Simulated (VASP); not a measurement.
ZrTiN2:

```xyz
4
Lattice="1.5739 0.9087 5.1182 -1.5739 0.9087 5.1182 0.0000 -1.8174 5.1182" Properties=species:S:1:pos:R:3 pbc="T T T"
Zr    0.0000    0.0000    7.6772
Ti    0.0000    0.0000    0.0000
N     0.0000    0.0000    3.9357
N     0.0000    0.0000   11.4187
```

The cell comes from a database or a generator and needn't be the stable form of this composition.

| Item | Value |
| --- | --- |
| Program | VASP 6.6.1 |
| Task | single point |
| Functional | PBEsol |
| Potentials or basis | VASP PAW PBE potentials, release 64 (Zr_sv, Ti_sv, N) |
| Cutoff | 520 eV |
| k mesh | 10 × 10 × 10 |
| Occupations | fermi-dirac, width 0.05 eV |
| Spin | no spin polarisation |

On this cell: pressure -9.9 GPa; largest force 0.212 eV/Å; band gap on the k mesh none (metal or under the smearing width).

The same run follows on a disturbed copy (atoms moved at random, drawn with an rms of 0.05 Å):

```
Zr Ti N
1.0
     1.57391    0.90870    5.11815
    -1.57391    0.90870    5.11815
     0.00000   -1.81740    5.11815
Zr Ti N
1 1 2
Direct
  0.49288 0.51811 0.49987
  0.99447 0.00487 0.99891
  0.26450 0.25970 0.24619
  0.75906 0.75190 0.73008
```

**Question.** What changes?

**Answer.** The energy (extrapolated to zero smearing) moves by +8.2 meV/atom; pressure -9.0 GPa; largest force 0.734 eV/Å; band gap on the k mesh none (metal or under the smearing width).

Forces in eV/Å, atoms in the order of the input:
```
Zr   0.514  0.297 -0.432
Ti   0.228  0.263  0.332
N   -0.393 -0.204  0.155
N   -0.349 -0.356 -0.055
```

Stress tensor (GPa, compression positive):
```
-8.67  0.04  0.03
 0.04 -9.18  0.22
 0.03  0.22 -9.12
```

Caveats: the PAW data sets were made with another functional, which shifts forces and pressure a little.

Time and hardware: of two timed runs behind this (PBEsol single point; inputs of 4 atoms), the shorter took 1.9 min of wall time and the longer 7.7 min, on one MPI rank of Intel Xeon 6975P-C (Granite Rapids). Launch command: `mpirun -np 1 vasp_std > vasp.out`. The hosts were shared with other jobs, which can slow a run.
